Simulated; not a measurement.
**Local coordination and C_Q of Ti-47**

Method: Kohn–Sham DFT, r2SCAN, plane waves and PAW, scalar-relativistic, 500 eV cutoff. Q = 302.0 mb (Pyykkö 2018), I = 5/2. The cells come from the COD and the Materials Project (computed, not necessarily observed phases), with the atoms as given or relaxed (PBE, cell held). Calculated pressures reach 3 GPa in size and forces 0.4 eV/Å in them. Spin–orbit coupling is left out, which moves gradients at and beside heavy atoms (Cs, La) by some per cent and at some sites by far more. At most two sites a crystal are listed; metals, magnetic cells and gradients under 0.03 × 10²¹ V/m² (0.12 where the gap is under 1 eV) that symmetry doesn't force to zero are left out, and those under about 0.1 are uncertain even in sign.

```
   crystal  space group   first shell of Ti  C_Q (MHz)     η
  CsTiAlO4         Imm2  4 O at 1.81–1.83 Å       15.8  0.45
Rb2TiSi3O9       P6_3/m       6 O at 1.96 Å      -4.78  0.00
 La2MgTiO6       P2_1/c  6 O at 1.98–1.99 Å      -5.62  0.79
    TiP2O7         P2_1  6 O at 1.91–1.96 Å      -6.02  0.21
  Li2Ti3O7       P2_1/m  6 O at 1.76–2.28 Å       10.5  0.16
  Li2Ti3O7       P2_1/m  6 O at 1.79–2.19 Å       26.1  0.89
```

Time and hardware: 5 timed runs behind this (inputs of 14 to 30 atoms) took 96 s to 3.1 min of wall time each (median 2.7 min), on one thread of Arm Neoverse V1. Launch command of the longest: `dft run input.yaml --threads 1 --pin off --max-ram 2560MiB --backend cpu --events-out ev --progress --plain --runs-dir out`. The hosts were shared, and the program was a development build.
